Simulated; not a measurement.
**SrH₂Br₂O: Sr-87 NMR of the central transition**

Cell: a computed structure from the Materials Project (it need not be an observed phase), atoms as given.

```cif
data_SrH2Br2O
_symmetry_space_group_name_H-M 'Pnma'
_symmetry_Int_Tables_number 62
_cell_length_a 11.5913
_cell_length_b 4.3361
_cell_length_c 9.3518
_cell_angle_alpha 90.000
_cell_angle_beta 90.000
_cell_angle_gamma 90.000
loop_
_atom_site_label
_atom_site_type_symbol
_atom_site_symmetry_multiplicity
_atom_site_Wyckoff_symbol
_atom_site_fract_x
_atom_site_fract_y
_atom_site_fract_z
Sr Sr 4 c 0.6887 0.2500 0.3870
H5 H 4 c 0.8787 0.7500 0.3061
H9 H 4 c 0.8779 0.7500 0.4726
Br13 Br 4 c 0.6006 0.7500 0.6132
Br17 Br 4 c 0.6159 0.7500 0.1538
O O 4 c 0.8265 0.7500 0.3891
```

One atom of each set is listed.

Computed with an electronic-structure code: DFT, PBE, plane waves and PAW, scalar-relativistic, 420 eV cutoff, Γ-centred 2×5×3 k-points, Fermi–Dirac smearing 0.02 eV.

Sr-87 has I = 9/2 and Q = 305.0 mb (Pyykkö 2018); at 16.4 T its Larmor frequency is ν₀ = 30.4 MHz. Only the quadrupole interaction is simulated: positions count from each site's isotropic chemical shift, and shift anisotropy, dipolar and J coupling are left out.

Simulated pattern of one Sr site (static powder, Gaussian broadening 7 kHz):

(offset (kHz), height): (-141.7, 0), (-132.1, 17), (-122.5, 48), (-112.8, 53), (-103.2, 58), (-93.6, 65), (-83.9, 77), (-74.3, 100), (-64.7, 79), (-55.0, 67), (-45.4, 61), (-35.8, 58), (-26.2, 56), (-16.5, 55), (-6.9, 55), (2.7, 48), (12.4, 45), (22.0, 50), (31.6, 59), (41.2, 84), (50.9, 86), (60.5, 52), (70.1, 17), (79.8, 0)

Q: Which |C_Q| and η does the pattern imply?

A: The pattern spans 199 kHz before broadening and its centre of gravity is at -31.5 kHz, which fixes P_Q; the places of the horns and steps fix η. That gives P_Q = 26.2 MHz, |C_Q| = 25.9 MHz and η = 0.28. The sign of C_Q can't be read from the pattern.

Without spin–orbit coupling (the program notes it for Sr) the gradients can shift by some per cent, and by up to a factor of two, as the program warns.

The run took 48 s of wall time (48 s of CPU time) and 0.95 GiB at its peak, on 1 thread of Intel Xeon Platinum 8259CL CPU @ 2.50GHz (Skylake/Cascade Lake) (x86_64; 44 cores open to the job, memory cap 2.5 GiB, no GPU), a shared host with a load of 0.5 a core.
